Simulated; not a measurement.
# Relaxation path: LaSi2

DFT, PBE, PAW with the program's default frozen-core files, scalar-relativistic; a Γ-centred 11×11×11 k mesh, Fermi–Dirac smearing of 0.05 eV, no spin polarisation. The run relaxes cell and atoms at a target pressure of 0 GPa.

Command: `dft run input.yaml --threads 2 --pin off --max-ram 5120MiB --backend cpu --events-out ev --progress --plain --runs-dir out` It took 90 s on 2 threads of Arm Neoverse V1, on a shared host, peak memory 0.64 GiB.

PAW: frozen-core files, cutoff 420 eV; forces are relaxed below 0.005 eV/Å.

Each step lists its free energy a cell above the last geometry, the pressure, the cell vectors (Å), and Cartesian positions (Å) with forces (eV/Å).

The first step:

```
step 1  dF = 45.93 meV  P = 3.05 GPa
  cell -2.1405 2.1405 6.8750  2.1405 -2.1405 6.8750  2.1405 2.1405 -6.8750
  La 0.0000 0.0000 0.0000   0.0000 0.0000 0.0000
  La 0.0000 2.1405 3.4375   0.0000 0.0000 0.0000
  Si 0.0000 0.0000 5.7200   0.0000 0.0000 -0.2486
  Si 2.1405 0.0000 2.2825   0.0000 0.0000 -0.2486
  Si 2.1405 0.0000 4.5925   0.0000 0.0000 0.2486
  Si 0.0000 0.0000 8.0300   0.0000 0.0000 0.2486
```

Spin–orbit coupling is left out, which matters for the heavy atoms.

Where does the relaxation end, and by which steps?

After 5 geometries, with conventional a, b, c = 4.332, 4.332, 13.904 Å, at 21.743 Å³/atom (+3.54 % against the start) in space group I4_1/amd, with a shortest distance of 2.359 Å. The further steps:
```
step 2  dF = 2.75 meV  P = -0.27 GPa
  cell -2.1757 2.1757 6.9224  2.1757 -2.1757 6.9224  2.1757 2.1757 -6.9224
  La 0.0000 0.0000 0.0000   0.0000 0.0000 0.0000
  La 0.0000 2.1757 3.4612   0.0000 0.0000 0.0000
  Si 0.0000 0.0000 5.7512   0.0000 0.0000 -0.1091
  Si 2.1757 0.0000 2.2900   0.0000 0.0000 -0.1091
  Si 2.1757 0.0000 4.6324   0.0000 0.0000 0.1091
  Si 0.0000 0.0000 8.0937   0.0000 0.0000 0.1091
step 3  dF = 0.90 meV  P = -0.01 GPa
  cell -2.1712 2.1712 6.9255  2.1712 -2.1712 6.9255  2.1712 2.1712 -6.9255
  La 0.0000 0.0000 0.0000   0.0000 0.0000 0.0000
  La 0.0000 2.1712 3.4628   0.0000 0.0000 0.0000
  Si 0.0000 0.0000 5.7518   0.0000 0.0000 -0.0614
  Si 2.1712 0.0000 2.2890   0.0000 0.0000 -0.0614
  Si 2.1712 0.0000 4.6365   0.0000 0.0000 0.0614
  Si 0.0000 0.0000 8.0993   0.0000 0.0000 0.0614
step 4  dF = 0.04 meV  P = 0.01 GPa
  cell -2.1672 2.1672 6.9443  2.1672 -2.1672 6.9443  2.1672 2.1672 -6.9443
  La 0.0000 0.0000 0.0000   0.0000 0.0000 0.0000
  La 0.0000 2.1672 3.4722   0.0000 0.0000 0.0000
  Si 0.0000 0.0000 5.7652   0.0000 0.0000 0.0014
  Si 2.1672 0.0000 2.2931   0.0000 0.0000 0.0014
  Si 2.1672 0.0000 4.6513   0.0000 0.0000 -0.0014
  Si 0.0000 0.0000 8.1234   0.0000 0.0000 -0.0014
step 5  dF = 0.00 meV  P = 0.00 GPa
  cell -2.1660 2.1660 6.9521  2.1660 -2.1660 6.9521  2.1660 2.1660 -6.9521
  La 0.0000 0.0000 0.0000   0.0000 0.0000 0.0000
  La 0.0000 2.1660 3.4760   0.0000 0.0000 0.0000
  Si 0.0000 0.0000 5.7723   0.0000 0.0000 -0.0010
  Si 2.1660 0.0000 2.2963   0.0000 0.0000 -0.0010
  Si 2.1660 0.0000 4.6558   0.0000 0.0000 0.0010
  Si 0.0000 0.0000 8.1318   0.0000 0.0000 0.0010
step 6  dF = -0.53 meV  P = 0.01 GPa  (same geometry on a basis chosen anew; earlier energies don't compare to the last digit)
  cell -2.1660 2.1660 6.9521  2.1660 -2.1660 6.9521  2.1660 2.1660 -6.9521
  La 0.0000 0.0000 0.0000   0.0000 0.0000 0.0000
  La 0.0000 2.1660 3.4760   0.0000 0.0000 0.0000
  Si 0.0000 0.0000 5.7723   0.0000 0.0000 -0.0010
  Si 2.1660 0.0000 2.2963   0.0000 0.0000 -0.0010
  Si 2.1660 0.0000 4.6558   0.0000 0.0000 0.0010
  Si 0.0000 0.0000 8.1318   0.0000 0.0000 0.0010
```
